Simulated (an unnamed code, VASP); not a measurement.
GaP in VASP and in the unnamed code

```xyz
4
Lattice="3.8328 0.0000 0.0000 -1.9164 3.3193 0.0000 0.0000 0.0000 6.3183" Properties=species:S:1:pos:R:3 pbc="T T T"
Ga    1.9164    1.1064    3.1595
Ga    0.0000    2.2129    0.0004
P     1.9164    1.1064    5.5218
P     0.0000    2.2129    2.3627
```

Measurements of this composition are mostly on another form, of space group No. 216.

Alike in both runs: task single point; functional PBEsol; k mesh 9 × 9 × 4; occupations gaussian, width 0.05 eV; no spin polarisation.

|  | VASP | unnamed code |
| --- | --- | --- |
| version | VASP 6.6.1 | unnamed code |
| potentials or method | VASP PAW PBE potentials, release 64 (Ga_d, P) | scalar-relativistic, plane waves, PAW |
| plane-wave cutoff (eV) | 520 | 420 |
| valence electrons in the cell | 36 | 36 |

```csv
,VASP,unnamed code,unnamed code less VASP
gap on the k mesh at the Fermi level (eV),1.29,1.29,-0.003
least direct gap on the mesh (eV),1.29,1.29,-0.003
pressure (GPa),0.0,0.0,+0.04
```

Caveats: the PAW data sets were made with another functional, which shifts forces and pressure a little (VASP); an odd mesh through Γ misses points on the zone boundary, where band edges often lie. A hybrid or GW would open this gap; PBEsol tends to underestimate it.

Run times:

|  | VASP | unnamed code |
| --- | --- | --- |
| wall time | not given | 4 s |
| run on | 1 core | 1 thread |
| processor | Intel Xeon Platinum 8488C (Sapphire Rapids) | Intel Xeon 6975P-C (Granite Rapids) |
| launch command | `mpirun -np 1 vasp_std > vasp.out` | `dft run input.yaml --threads 1 --pin off --max-ram 2048MiB --backend cpu --events-out ev --progress --plain --runs-dir out` |

Each time is that of a single run on a shared host, so it is rough. A time includes anything else that the run computed. The unnamed code was a development build.
